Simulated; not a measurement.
EuFe2As2:

```xyz
5
Lattice="0.0000 2.7773 6.0295 2.7492 0.0000 6.0295 2.7492 2.7773 0.0000" Properties=species:S:1:pos:R:3 pbc="T T T"
Eu    0.0000    0.0000    0.0000
As    2.7492    2.7773    7.6792
As    2.7492    2.7773    4.3798
Fe    1.3746    1.3886    3.0147
Fe    4.1237    4.1659    9.0442
```

```yaml
Program: an electronic-structure code
Task: relaxation of cell and atoms
Functional: LDA
Potentials_or_basis: built-in PAW
Cutoff: "420 eV (not typed: the program's choice for these potentials)"
k_mesh: 7 × 7 × 7
Occupations: fermi-dirac, width 0.05 eV
Spin: collinear spin, ferromagnetic start
Starting_moments: "[7.0, 0.0, 0.0, 3.0, 3.0] μB"
```

At the start: volume 18.41 Å³/atom.

Problem. Where does the relaxation end?

Solution. It ends after 11 steps and the volume is 15.53 Å³/atom (-15.6 %); space group I4/mmm (No. 139, to 0.05 Å); moment 6.78 μB per cell.

The path:
```
step  energy change (eV)  largest force (eV/Å)  volume (Å³)
   1              0.0000                1.4283        92.07
   2             -0.5865                1.0393        81.55
   3             -0.7265                0.0499        78.62
   4             -0.8031                0.3371        78.07
   5             -0.8239                0.1760        76.87
   6             -0.8343                0.1463        77.62
   7             -0.8356                0.0000        77.75
   8             -0.8356                0.0001        77.71
   9             -0.8311                0.0010        77.71
  10             -0.8312                0.0003        77.67
  11             -0.8312                0.0003        77.67
```

Final structure:
```
Eu As Fe
1.0
     0.00000    2.75394    5.12029
     2.75393    0.00000    5.12029
     2.75393    2.75394    0.00000
Eu As Fe
1 2 2
Direct
  0.00000 0.00000 0.00000
  0.63758 0.63758 0.36242
  0.36242 0.36242 0.63758
  0.25000 0.25000 0.25000
  0.75000 0.75000 0.75000
```

Caveat: the volume moved by over 15 %; the plane-wave basis is chosen anew once the cell has moved, so the energies of steps on either side of that aren't comparable; the volume moved by -16 % from the deposited cell, more than functionals usually miss; without U or exact exchange the f levels are misplaced, which can shift volumes; only a ferromagnetic start was run, and an antiferromagnetic order may lie lower in energy; the PAW data sets come from PBE, with cores solved anew for the run's functional, which leaves a small shift of forces and pressure.

The LDA cell relaxation behind this (5 atoms in its input) took 97 s of wall time on 2 threads of AMD EPYC 9R45 (Zen 5), with a peak memory of 1 GiB. Command: `dft run input.yaml --threads 2 --pin off --max-ram 5632MiB --backend cpu --events-out ev --progress --plain --runs-dir out`. The host was shared, and the program was a development build.
